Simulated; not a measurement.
Input and command of a plane-wave DFT calculation:

```yaml
crystal:
  lattice:
    - [1.3551830221, 0.821770941, 3.3798330196]
    - [-1.4915150221, 0.821770941, 3.4367669804]
    - [-0.068166, -1.6435418821, 3.4083]
  atoms:
    - { symbol: O, position: [0.0577, 0.0577, 0.0577], spin: 0.61 }
    - { symbol: O, position: [0.9423, 0.9423, 0.9423], spin: 0.61 }
basis:
  ecutwfc: 500
kpoints:
  mp_grid: { grid: [12, 12, 12] }
hamiltonian:
  xc: r2scan
scf:
  occupations: { method: gaussian, width: 0.05 }
output:
  forces: true
  stress: true
  eigenvalues: true
  populations: true
magnetization:
  spin_polarized: true
```

```bash
dft run input.yaml --threads 1 --pin off --max-ram 2560MiB --backend cpu --events-out ev --progress --plain --runs-dir out
```

Processor: AMD EPYC 7R43 64-Core Processor (Zen 3), 1 thread, on a host shared with other jobs.

Problem. How long does it run, and how much memory does it take?

Solution. About 88 s on 1 thread of AMD EPYC 7R43 64-Core Processor (Zen 3), with other jobs on the host, peak memory 0.88 GiB. It solves 11 bands at 868 k points (the mesh reduced by symmetry) with about 599 plane waves, in 12 SCF iterations.
